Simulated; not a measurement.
Input and command of a plane-wave DFT calculation:

```yaml
crystal:
  lattice:
    - [3.5801500203, 0.0, 0.0]
    - [0.0, 3.5801500203, 0.0]
    - [0.0, 0.0, 3.5801500203]
  atoms:
    - { symbol: Fe, position: [0.0, 0.0, 0.0], spin: 2.89 }
    - { symbol: Co, position: [0.5, 0.5, 0.0], spin: 1.86 }
    - { symbol: Co, position: [0.5, 0.0, 0.5], spin: 1.86 }
    - { symbol: Co, position: [0.0, 0.5, 0.5], spin: 1.86 }
basis:
  ecutwfc: 420
kpoints:
  mp_grid: { grid: [12, 12, 12] }
hamiltonian:
  xc: pbe
scf:
  occupations: { method: gaussian, width: 0.1 }
output:
  forces: true
  stress: true
  eigenvalues: true
  populations: true
magnetization:
  spin_polarized: true
```

```bash
dft run input.yaml --threads 1 --pin off --max-ram 2560MiB --backend cpu --events-out ev --progress --plain --runs-dir out
```

Processor: Intel(R) Xeon(R) Platinum 8259CL CPU @ 2.50GHz (Skylake/Cascade Lake), 1 thread, on a host shared with other jobs.

Q: Estimate time, memory and problem size.

A: About 35 s on 1 thread of Intel(R) Xeon(R) Platinum 8259CL CPU @ 2.50GHz (Skylake/Cascade Lake) (shared host), peak memory 0.66 GiB. It solves 46 bands at 84 k points (the mesh reduced by the symmetry that the task leaves, which can be less than the crystal's) with about 895 plane waves, in 13 SCF iterations.
